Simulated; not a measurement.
# Li3N: a relaxation

This session takes Li3N and sets out to find the bulk's equilibrium cell.

Method: DFT PBE+D3(BJ), scalar-relativistic, plane waves, PAW.

### 1 The structure to begin with

The structure is hexagonal, space group P6/mmm (No. 191). The conventional cell has a = 3.677 Å, b = 3.677 Å, c = 3.880 Å, α = 90.00°, β = 90.00°, γ = 120.00°. Li (site symmetry 6/mmm) has 2 N at 1.94 Å as nearest neighbours. Li (site symmetry -6m2) has 3 Li at 2.12 Å and 3 N at 2.12 Å as nearest neighbours. N (site symmetry 6/mmm) has 8 Li at 1.94 to 2.12 Å as nearest neighbours.

Coordinates:

```cif
data_structure
_symmetry_space_group_name_H-M 'P6/mmm'
_symmetry_Int_Tables_number 191
_cell_length_a 3.6768
_cell_length_b 3.6768
_cell_length_c 3.8805
_cell_angle_alpha 90.000
_cell_angle_beta 90.000
_cell_angle_gamma 120.000
_cell_volume 45.43
loop_
_atom_site_label
_atom_site_type_symbol
_atom_site_symmetry_multiplicity
_atom_site_Wyckoff_symbol
_atom_site_fract_x
_atom_site_fract_y
_atom_site_fract_z
_atom_site_occupancy
Li1 Li 1 b 0.00000 0.00000 0.50000 1
Li2 Li 2 c 0.33333 0.66667 0.00000 1
N1 N 1 a 0.00000 0.00000 0.00000 1
```

The structure comes from the Crystallography Open Database.

(A quick probe on a coarse mesh, which set the mesh and smearing, is not shown.)

### 3 Full relaxation

input.yaml reads:

```yaml
crystal:
  lattice:
    - [3.6767897152, 0.0, 0.0]
    - [-1.8383948576, 3.1841932978, 0.0]
    - [0.0, 0.0, 3.88047]
  atoms:
    - { symbol: Li, position: [0.0, 0.0, 0.5] }
    - { symbol: Li, position: [0.3333333333, 0.6666666667, 0.0] }
    - { symbol: Li, position: [0.6666666667, 0.3333333333, 0.0] }
    - { symbol: "N", position: [0.0, 0.0, 0.0] }
basis:
  ecutwfc: 420
kpoints:
  mp_grid: { grid: [12, 12, 8] }
hamiltonian:
  xc: pbe
  dispersion: d3bj
scf:
  occupations: { method: gaussian, width: 0.02 }
output:
  forces: true
  stress: true
  eigenvalues: true
relax:
  adjacent_minimum: "off"
  f_tol: 0.005
  max_steps: 80
  cell: { stress_tol: 0.05 }
```

On the command line:

```sh
$ dft run input.yaml --threads 4 --pin off --max-ram 12288MiB --backend cpu --events-out ev --progress --plain --runs-dir out
```

The session goes on with these runs: relaxation repeated from the new cell.

**Question.** What will these runs give? Wanted: bulk: relaxed cell; bulk: volume.

**Answer**, as computed:

| quantity | value |
| --- | --- |
| bulk: relaxed cell | a = 3.555 Å, b = 3.555 Å, c = 3.776 Å, α = 90.00°, β = 90.00°, γ = 120.00° |
| bulk: space group (0.01 Å) | P6/mmm (No. 191) |
| bulk: volume | 10.33 Å³/atom |

The bulk cell shrank by 9.1 % in volume on relaxing. That is more than thermal expansion of the reported cell explains. A measured lattice constant a of Li3N is 3.651 Å (300 K; powder; “Ferromagnetism or slow paramagnetic relaxation in Fe-doped Li3N?”, 2017, arxiv:1712.07953); the calculated 3.555 Å misses it by -2.6 %. A measured lattice constant c of Li3N is 3.872 Å (300 K; powder; “Ferromagnetism or slow paramagnetic relaxation in Fe-doped Li3N?”, 2017, arxiv:1712.07953); the calculated 3.776 Å misses it by -2.5 %. That is the cell relaxed with PBE+D3(BJ), without thermal expansion or zero-point motion.

**Sources of the measured values.**

“Ferromagnetism or slow paramagnetic relaxation in Fe-doped Li3N?”, 2017, arxiv:1712.07953 reports, for a powder of Li3N at 300 K: lattice constant a 3.651 Å; lattice constant c 3.872 Å.

Wall times with 4 atoms in the input: PBE+D3(BJ) single point, 0.38 s; PBE+D3(BJ) cell relaxation (2 runs), 1.9 to 6.9 s each. They ran on 4 threads of Arm Neoverse V1. Each time covers all that its run computed. The hosts were shared, so the times are rough. The program was a development build.
